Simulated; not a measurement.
# LaSi squeezed and stretched

A database entry relaxed whole under r2SCAN (Pnma):

```
La Si
1.0
     8.49505    0.00000    0.00000
     0.00000    4.01393    0.00000
     0.00000    0.00000    6.07106
La Si
4 4
Direct
  0.18009 0.25000 0.11344
  0.31991 0.75000 0.61344
  0.68009 0.25000 0.38656
  0.81991 0.75000 0.88656
  0.03276 0.25000 0.61554
  0.46724 0.75000 0.11554
  0.53276 0.25000 0.88446
  0.96724 0.75000 0.38446
```

The cell was scaled uniformly, its shape held, and the atoms relaxed at each volume with plane-wave PAW DFT (r2SCAN, 500 eV, 4×8×6 Γ-centred mesh, fermi-dirac occupations of width 0.100 eV; no spin, no spin-orbit coupling). One row is withheld.

| volume (Å³/atom) | energy over the lowest (meV/atom) | pressure (GPa) |
| --- | --- | --- |
| 24.324 | 22.2 | 4.87 |
| 24.842 | 9.5 | 3.10 |
| 25.359 | ? | ? |
| 25.877 | 0.0 | 0.01 |
| 26.394 | 2.3 | -1.33 |
| 26.912 | 8.7 | -2.56 |
| 27.429 | 18.9 | -3.67 |

Fit the pressures of the other rows to the third-order Birch-Murnaghan form.

With f = [(V₀/V)^(2/3) − 1]/2 and P = 3B₀f(1 + 2f)^(5/2)[1 + 3(B₀′ − 4)f/2], least squares gives V₀ = 25.88 Å³ an atom, B₀ = 70.2 GPa and B₀′ = 3.6; the rows miss the fit by less than 0.01 GPa. The slope of the energies differs from these pressures by less than 0.05 GPa.

What does the withheld row hold?

The fit gives 1.48 GPa at 25.359 Å³; the run gave 1.49 GPa and 2.3 meV an atom.

Caveats: the shape of the cell was held, so B₀ is an upper bound where the axes differ in stiffness; 0 K, fixed nuclei; the symmetry was kept, and this need not be the phase that is stable at 0 K; one mesh for all volumes; pressure is positive in compression.

Cost: 8 timed runs behind this (inputs of 8 atoms) took 88 s to 4 min of wall time each (median 2.3 min), on 2 threads of Intel Xeon Platinum 8488C (Sapphire Rapids). Launch command: `dft run input.yaml --threads 2 --pin off --max-ram 5632MiB --backend cpu --events-out ev --progress --plain --runs-dir out`. The hosts were shared, so the times are rough. The program was a development build.
